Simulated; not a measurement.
# How much do the gradients of Na2WO4 depend on the method?

Cell: a structure deposited in the COD, ions relaxed with PBE at fixed cell.

Space group Fd-3m:1 (No. 227); a = 9.1297 Å.

```csv
site,Wyckoff,site symmetry,x,y,z
Na,16c,.-3m,0.6250,0.6250,0.1250
W,8b,-43m,0.0000,0.0000,0.5000
O,32e,.3m,0.8865,0.8865,0.3865
```

One atom of each set is listed; the run and its k-mesh use a cell of 14 atoms with edges of 6.46, 6.46, 6.46 Å.

First run. Method: Kohn–Sham DFT, PBE, plane waves and PAW, scalar-relativistic, 420 eV cutoff, Γ-centred 4×4×4 k-points, Fermi–Dirac smearing 0.02 eV.

```
site  V_zz (10²¹ V/m²)     η
  Na              0.95  0.00
   O              2.13  0.00
```

Second run. The same atoms and settings, except that the functional is r2SCAN and the cutoff is 500 eV.

(1) Given the first result, estimate the second.

## Answers

(1) 

| site | V_zz | η | change of V_zz |
| --- | --- | --- | --- |
| Na | 0.96 | 0.00 | +0.01 |
| O | 2.31 | 0.00 | +0.18 |

The largest change of V_zz is on O, from 2.13 to 2.31. In per cent, |V_zz| changes by 0 on Na, +8 on O (all sites that start above 0.5). Sites without a gradient aren't listed.

Without spin–orbit coupling the gradients at and beside W can be off by some per cent, at some sites by more.
For the second run: The largest force is 0.5 eV/Å, so the atoms aren't at the calculated equilibrium and relaxing them would move these values.

Two timed runs behind this (inputs of 14 atoms) took 19 s of wall time each, on one thread of Arm Neoverse V2. Launch command: `dft run input.yaml --threads 1 --pin off --max-ram 2560MiB --backend cpu --events-out ev --progress --plain --runs-dir out`. The hosts were shared with other jobs. The program was a development build.
